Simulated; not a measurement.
# CrBr2 (C2/m): settings compared

The runs below take CrBr2 through relaxation of cell and atoms, single point, with BLYP, PBE.

Everything below comes from runs of the program. Logs are shortened: lines on timing, memory, paths and dates and some standing lists are left out, and cuts for length are marked.

**1. Starting point**

Symmetry: C2/m, No. 12, monoclinic system. Conventional cell: a = 7.489 Å, b = 3.662 Å, c = 6.507 Å, α = 90.00°, β = 96.41°, γ = 90.00°. Br (site symmetry m) is surrounded by 2 Cr at 2.55 Å. Cr (site symmetry 2/m) is surrounded by 4 Br at 2.55 Å.

The cell is a database's computed one.

**2. Relaxation of cell and atoms, BLYP, collinear spin, ferromagnetic start**

Input file input.yaml:

```yaml
crystal:
  lattice:
    - [3.744669, -1.831055, 0.0]
    - [3.744669, 1.831055, 0.0]
    - [-0.726847, 0.0, 6.465946]
  atoms:
    - { symbol: Br, position: [0.354226, 0.354226, 0.766772] }
    - { symbol: Br, position: [0.645774, 0.645774, 0.233228] }
    - { symbol: Cr, position: [0.0, 0.0, 0.0], spin: 3.0 }
hamiltonian:
  xc: blyp
  pseudopotentials: { kind: paw }
magnetization:
  spin_polarized: true
kpoints:
  mp_grid: { grid: [8, 8, 4] }
scf:
  occupations: { method: fermi_dirac, width: 0.05 }
output:
  forces: true
  stress: true
relax:
  f_tol: 0.01
  max_steps: 40
  cell: { stress_tol: 0.05 }
```

Potentials or basis: built-in PAW.

The run is started by

```bash
$ dft run input.yaml --threads 2 --pin off --max-ram 5632MiB --backend cpu --events-out ev --progress --plain --runs-dir out
```

The log of the run:

```text
Warning: RAYON_NUM_THREADS=2 ignored (pool sized by the plan → 2); use --threads N
Engine: dft, x86_64-unknown-linux-gnu
Pseudopotentials: kind: paw
Pseudopotential: Br, paw, valence charge 7, recommended cutoff 420 eV (normal), Br.paw
Pseudopotential: Cr, paw, valence charge 14, recommended cutoff 420 eV (normal), Cr.paw
Functional definition: BLYP
  parameter beta = 0.0042
  parameter a = 0.04918
  parameter b = 0.132
  parameter c = 0.2533
  parameter d = 0.349
  exchange = b88_x(beta = beta)
  correlation = lyp_c(a = a, b = b, c = c, d = d)
Crystal: 3 atoms, lattice volume = 88.670 Å³
Basis set: ecut = 420 eV, 1723 PW (Γ), exchange–correlation on 60×60×90 points (8 copies of the dense FFT grid, shifted against one another)
Bands: 20, of which v1, the nominal top of the filled ones, is band 14 counted from 1 (13 counted from 0)
Symmetry: 4 space group operations
Space group: C2/m (ITA 12), of the structure as read, at distance tolerance 4.5e-5 Å
Magnetic group: BNS 12.58 (UNI 65), of the structure as read, at distance tolerance 4.5e-5 Å
k-points: 78 of 256
Non-local potential: Br, projectors of the file, l = 0: 2, l = 1: 2, l = 2: 2
Non-local potential: Cr, projectors of the file, l = 0: 3, l = 1: 2, l = 2: 3, l = 3: 1
PAW form: soft (Blöchl's): semilocal exchange-correlation on the pseudo side does not see the compensation charge
PAW frozen core: Br, regenerated for the run's functional, and the local potential with it (the file was generated under x = pbe(κ = 0.804, μ = 0.2195149727645171), c = pbe(β = 0.06672455060314922))
PAW frozen core: Cr, regenerated for the run's functional, and the local potential with it (the file was generated under x = pbe(κ = 0.804, μ = 0.2195149727645171), c = pbe(β = 0.06672455060314922))
PAW one-centre angular grid: Br, 110 points (default); XC on 64 Gauss nodes
PAW one-centre angular grid: Cr, 590 points (default); XC on 64 Gauss nodes
Initial density: superposition of atomic densities (chi_scale 0.1, normalization cell, long waves kept (reshape's long-wave potential 0.18 eV rms))
Starting moments: Σ|m| = 3 μB on 1 of 3 sites
Initial wavefunctions: pseudopotential atomic-orbital guess
Functional: x = b88, c = lyp
SCF iter   1: F=—  HF=-8977.096260 eV  |F-HF|=—  |Δ(HF+E_count)|=         —  Δρ=7.26e-2 (↑7.26e-2 ↓1.92e-2)  dr2=8.25e0  dr2_m=1.28e0  M=3.816 μB ∫|m|=3.843 μB  β_m=0.30  ethr=3.10e-3  ⟨swp⟩=6.2  Hψ=15532  notcnv=0
Mixer restart at iter 1: flushing history
preconditioner: auto → Kerker (q_TF=auto, 2.251 Å⁻¹)  [metal: Δε(μ)=0.001 eV  Ē_g=8.356 eV  σ=0.050 eV  W_gap=0.01  n_scr=22 (ndim 8)  ℏωp=17.6 eV  f_vac=0.077  D(μ)=1.98/eV (n_scr^D=12)]
[... 364 lines left out ...]
SCF iter   5: F=—  HF=-8976.454208 eV  |F-HF|=—  |Δ(HF+E_count)|=   5.87e-5  Δρ=2.09e-6 (↑2.09e-6 ↓1.84e-6)  dr2=3.58e-8  dr2_m=8.94e-10  M=4.000 μB ∫|m|=4.187 μB  β_m=0.93  ethr=6.39e-10  ⟨swp⟩=2.6  Hψ=5591  notcnv=0
SCF iter   6: F=—  HF=-8976.454209 eV  |F-HF|=—  |Δ(HF+E_count)|=   1.27e-6  Δρ=1.34e-6 (↑1.34e-6 ↓3.34e-7)  dr2=2.00e-9  dr2_m=5.70e-10  M=4.000 μB ∫|m|=4.187 μB  β_m=0.93  ethr=1.28e-10  ⟨swp⟩=2.2  Hψ=5303  notcnv=0
SCF iter   7: F=—  HF=-8976.454209 eV  |F-HF|=—  |Δ(HF+E_count)|=   1.97e-9  Δρ=7.64e-7 (↑7.64e-7 ↓1.80e-7)  dr2=1.09e-9  dr2_m=1.42e-10  M=4.000 μB ∫|m|=4.187 μB  β_m=0.75  ethr=7.14e-12  ⟨swp⟩=2.0  Hψ=5264  notcnv=0
SCF iter   8: F=—  HF=-8976.454209 eV  |F-HF|=—  |Δ(HF+E_count)|=   3.61e-9  Δρ=2.11e-7 (↑2.11e-7 ↓4.95e-8)  dr2=9.76e-11  dr2_m=1.38e-11  M=4.000 μB ∫|m|=4.187 μB  β_m=0.88  ethr=3.89e-12  ⟨swp⟩=2.2  Hψ=5217  notcnv=0
SCF iter   9: F=—  HF=-8976.454209 eV  |F-HF|=—  |Δ(HF+E_count)|=   3.12e-9  Δρ=9.59e-8 (↑9.59e-8 ↓2.36e-8)  dr2=3.31e-11  dr2_m=2.14e-12  M=4.000 μB ∫|m|=4.187 μB  β_m=0.94  ethr=1.00e-12  ⟨swp⟩=1.9  Hψ=3987  notcnv=0
SCF iter  10: F=-8976.454209 eV  HF=-8976.454209 eV  |F-HF|=1.82e-12  |Δ(HF+E_count)|=  1.20e-10  Δρ=2.94e-8 (↑2.94e-8 ↓1.16e-8)  dr2=3.22e-12  dr2_m=1.26e-13  M=4.000 μB ∫|m|=4.187 μB  ethr=1.00e-12  ⟨swp⟩=5.9  Hψ=12160  notcnv=0
SCF 25 converged in 10 iterations: F = -8976.454209 eV  dr2 = 3.22e-12
relax step  25: F+E_penalty+E_count = -8976.45420922 eV  Δ(F+E_penalty+E_count) = -1.762e-3 eV  max|allowed force component| = 5.159e-3 eV/Å  Δτ_max = 0.0000 Å  P = +0.027 GPa  Ω = 158.323 Å³  stress off target by 4.52e-2 GPa  SCF on the basis re-selected at this cell (its energy is not comparable with the rows above)  (10 SCF iters)
basis re-selected at this cell: Δ(F+E_penalty+E_count) = -1.762e-3 eV, ΔP = +0.019 GPa vs the last step (what re-selecting the basis moved, of the pressure what is left beyond the Pulay correction that the steps carried, after the strain that the cell walked since its last selection, with what the two solves' SCF thresholds leave and, on support functions, any second-order correction that the steps lacked; it is no measure of the basis error at this ecutwfc). The dense FFT grid was sized anew with the basis: this SCF ran on 36×36×64 points, the steps before it on 36×36×60, so part of this shift can come from that change (see relax.cell in the input reference). This SCF's stress stands 4.52e-2 GPa from its target on what of the cell is left free (relax.cell.stress_tol is 5.00e-2 GPa) and its largest allowed force component is 5.16e-3 eV/Å (relax.f_tol is 1.00e-2 eV/Å): within both
SCF converged after 10 iterations
Magnetization: 4.0000 μB (16.0000 up, 12.0000 down)
Absolute magnetization: 4.1842 μB (∫|ρ↑−ρ↓|, with the PAW one-centre terms)
Spin contamination: 0.0288 ħ² per cell (⟨S²⟩ above its minimum at these occupations)
Per-site moments (μB) at R_I (Å): [(-0.01452731225749605, 1.0495420039317962), (-0.014527312257496027, 1.0495420039317953), (3.496873852648127, 1.0495420039317953)]
Free energy (F): -8976.454209 eV
Harris-Foulkes:  -8976.454209 eV  (|F-HF|=1.82e-12)
Internal energy: -8976.454207 eV  (E = F + TS)
E sigma→0 (E₀):  -8976.454208 eV
Entropy (-TS):   -0.000002 eV (-0.001 meV/atom)
Fermi energy:    0.763455 eV
--- Per-component energies (eV) ---
  E_band       = -483.968955
  E_kinetic    = 606.930303
  E_local      = -4681.491677  (includes V_loc(G=0)·N_el)
  E_nonlocal   = 227.883701
  E_hartree    = 2002.979762
  E_xc         = -661.854739
  E_vxc        = -373.607407  (∫ρ·V_xc dr)
  E_paw        = -5727.596412  (= ΣΔE_a)
  E_vpaw       = -269.643592  (= ΣTr[D̂ρ^β])
  E_aug_tail   = 0.000336  (compensation charges beyond the density's cutoff)
  E_ewald      = -743.471947
  E_core_change = 0.166466  (= ΣΔE_core)
  E_smearing   = -0.000002  (= −TS)
  E_closure    = -0.000000  (closes the sum)
  Σ components = -8976.454209   (vs F -8976.454209, Δ=0.00e0)
--- Forces (eV/Å), atoms counted from 1 ---
  atom   1  Br    -0.00275019     0.00000000    -0.00515939
  atom   2  Br     0.00275019    -0.00000000     0.00515939
  atom   3  Cr    -0.00000000     0.00000000     0.00000000
  max |Σ_I F_I| component: 8.67e-19 eV/Å
--- Stress (GPa, compression-positive) ---
        0.023805       0.000000       0.008391
        0.000000       0.016316      -0.000000
        0.008391      -0.000000       0.041916
  P = ⅓ Tr σ = 0.0273 GPa (0.273 kbar)
--- Relaxed structure (20 steps of the walk, 20 accepted, 5 SCFs on fresh bases) ---
  F+E_penalty+E_count = -8976.45420922 eV   max|allowed force component| = 5.159e-3 eV/Å   (the final SCF, on the basis selected at the relaxed cell)
  cell:  # Å, volume = 158.3230 Å³
    - [4.803238304456895, -1.8409398537086592, -0.0023585375151425067]
    - [4.803238304456895, 1.8409398537086592, -0.0023585375151425067]
    - [-0.936389712439595, 0.0, 8.95287528062615]
  atoms:
    - { symbol: Br, position: [0.38930572495294213, 0.38930572495294213, 0.8318822014944475] }
    - { symbol: Br, position: [0.6106942750470575, 0.6106942750470575, 0.16811779850555236] }
    - { symbol: Cr, position: [2.0079694421547572e-19, 2.0079694421547572e-19, -7.154296168374257e-19] }
```

It took 1.8 min on 2 threads of Intel Xeon 6975P-C (Granite Rapids), shared host; peak memory 0.79 GiB.

Results:

```
Free energy                            : -8976.4542 eV
Relaxed volume                         : 52.77 Å³/atom
Relaxed cell                           : a = 5.144 Å, b = 5.144 Å, c = 9.002 Å, α = 95.60°, β = 95.60°, γ = 41.94°
Space group after relaxing (to 0.05 Å) : C2/m (No. 12)
Energy gained by relaxing              : 37.0 meV/atom
Ionic steps                            : 25
Pressure after relaxing                : 0.0 GPa
Largest force after relaxing           : 0.006 eV/Å
Band gap on the k mesh                 : 1.17 eV
Net moment                             : 4.00 μB per cell
Absolute moment                        : 4.18 μB per cell
Site moments                           : Br -0.01; Cr +3.50 μB
```

Forces on the atoms (eV/Å):
```
Br  -0.003  0.000 -0.005
Br   0.003  0.000  0.005
Cr   0.000  0.000  0.000
```

Step by step:
| step | energy change (eV) | largest force (eV/Å) | volume (Å³) |
| --- | --- | --- | --- |
| 1 | 0.0000 | 0.1223 | 88.67 |
| 2 | -0.0483 | 0.0490 | 98.00 |
| 3 | -0.0617 | 0.0915 | 101.62 |
| 4 | -0.0672 | 0.0212 | 105.81 |
| 5 | -0.0673 | 0.0042 | 105.97 |
| 6 | -0.0674 | 0.0041 | 105.90 |
| 7 | -0.0802 | 0.0045 | 105.90 |
| 8 | -0.0877 | 0.0204 | 111.55 |
| 9 | -0.0910 | 0.0319 | 119.52 |
| 10 | -0.0909 | 0.0189 | 120.59 |
| 11 | -0.0910 | 0.0011 | 120.59 |
| 12 | -0.0978 | 0.0009 | 120.59 |
| 13 | -0.1003 | 0.0078 | 125.76 |
| 14 | -0.1008 | 0.0318 | 133.81 |
| 15 | -0.1009 | 0.0004 | 134.14 |
| 16 | -0.1007 | 0.0014 | 134.69 |
| 17 | -0.1008 | 0.0027 | 134.58 |
| 18 | -0.1054 | 0.0026 | 134.58 |
| 19 | -0.1062 | 0.0109 | 138.35 |
| 20 | -0.1058 | 0.0463 | 147.40 |
| 21 | -0.1058 | 0.0070 | 148.09 |
| 22 | -0.1092 | 0.0070 | 148.09 |
| 23 | -0.1094 | 0.0269 | 154.95 |
| 24 | -0.1093 | 0.0058 | 158.32 |
| 25 | -0.1110 | 0.0058 | 158.32 |

Final structure:
```cif
data_structure
_symmetry_space_group_name_H-M 'P 1'
_symmetry_Int_Tables_number 1
_cell_length_a 5.1439
_cell_length_b 5.1439
_cell_length_c 9.0017
_cell_angle_alpha 95.600
_cell_angle_beta 95.600
_cell_angle_gamma 41.941
_cell_volume 158.32
loop_
_atom_site_label
_atom_site_type_symbol
_atom_site_fract_x
_atom_site_fract_y
_atom_site_fract_z
_atom_site_occupancy
Br1 Br 0.38931 0.38931 0.83188 1
Br2 Br 0.61069 0.61069 0.16812 1
Cr1 Cr 0.00000 0.00000 0.00000 1
```

Caveat: the volume moved by over 15 %; the plane-wave basis is chosen anew once the cell has moved, so the energies of steps on either side of that aren't comparable; this functional lacks dispersion, which binds the layers, so the pressure and a relaxed spacing across them are unreliable, and here the layers came unbound; the PAW data sets come from PBE, with cores solved anew for the run's functional, which leaves a small shift of forces and pressure. A k mesh can miss the band edges.

**3. Single point, PBE, collinear spin, ferromagnetic start**

input.yaml, as its differences from that of step 2:

```diff
@@ -10,3 +10,3 @@
 hamiltonian:
-  xc: blyp
+  xc: pbe
   pseudopotentials: { kind: paw }
@@ -17,3 +17,3 @@
 scf:
-  occupations: { method: fermi_dirac, width: 0.05 }
+  occupations: { method: gaussian, width: 0.012 }
 output:
@@ -21,5 +21,6 @@
   stress: true
-relax:
-  f_tol: 0.01
-  max_steps: 40
-  cell: { stress_tol: 0.05 }
+  eigenvalues: true
+  write_density: true
+  write_potential: true
+  elf: true
+  volumetric_format: npy
```

Potentials or basis: built-in PAW.

The run is started by

```bash
$ dft run input.yaml --threads 2 --pin off --max-ram 5632MiB --backend cpu --events-out ev --progress --plain --runs-dir out
```

Wall time 5.2 s (2 threads of Intel Xeon 6975P-C (Granite Rapids), shared host); peak memory 0.57 GiB.

The run converged. Its results:

| Quantity | Value |
| --- | --- |
| Free energy | -8946.0203 eV |
| Pressure | -0.2 GPa |
| Largest force | 0.137 eV/Å |
| Band gap on the k mesh | 0.51 eV, indirect (least direct gap 0.71 eV) |
| Net moment | 4.00 μB per cell |
| Absolute moment | 4.19 μB per cell |
| Site moments | Br -0.02; Cr +3.51 μB |

Forces on the atoms (eV/Å):
```
Br   0.043  0.000  0.129
Br  -0.043  0.000 -0.129
Cr   0.000  0.000  0.000
```

Stress tensor (GPa, compression positive):
```
-0.06  0.00 -0.21
 0.00 -0.48  0.00
-0.21  0.00 -0.13
```

Levels at points of the mesh, in eV from the valence-band top:
Spin up:
```
              k point  band 12  band 13  band 14  band 15  band 16  band 17  band 18  band 19  band 20
   (0.00, 0.00, 0.00)    -2.31    -1.55    -1.07    -0.94    -0.13     1.04     2.60     3.79     6.48
  (0.00, 0.00, -0.50)    -2.45    -1.49    -1.07    -0.93    -0.06     1.12     3.82     3.91     6.11
  (0.00, -0.50, 0.00)    -3.05    -1.20    -1.10    -0.83    -0.02     1.03     4.08     4.22     6.19
 (0.00, -0.50, -0.50)    -2.81    -1.20    -1.10    -0.84    -0.09     1.06     3.93     4.15     6.68
 (-0.50, -0.50, 0.00)    -2.88    -1.54    -0.88    -0.70    -0.05     1.10     4.79     5.13     6.73
(-0.50, -0.50, -0.50)    -2.71    -1.61    -0.88    -0.69     0.00     0.99     4.01     4.29     6.28
```
Spin down:
```tsv
k point	band 8	band 9	band 10	band 11	band 12	band 13	band 14	band 15	band 16	band 17
(0.00, 0.00, 0.00)	-3.33	-3.20	-2.38	-2.37	-2.29	1.69	2.03	2.36	2.70	2.76
(0.00, 0.00, -0.50)	-3.31	-3.29	-3.15	-2.44	-2.42	1.71	2.21	2.36	2.77	2.86
(0.00, -0.50, 0.00)	-4.48	-4.00	-3.26	-3.08	-2.96	1.86	2.60	2.60	2.91	3.08
(0.00, -0.50, -0.50)	-4.76	-3.72	-3.28	-3.23	-2.71	1.92	2.60	2.63	2.92	3.04
(-0.50, -0.50, 0.00)	-4.32	-3.40	-3.38	-3.27	-2.85	1.50	2.64	2.87	2.90	3.25
(-0.50, -0.50, -0.50)	-4.59	-3.34	-3.11	-2.74	-2.69	1.47	2.55	2.84	2.90	3.23
```

Caveat: this functional lacks dispersion, which binds the layers, so the pressure and a relaxed spacing across them are unreliable. A k mesh can miss the band edges.
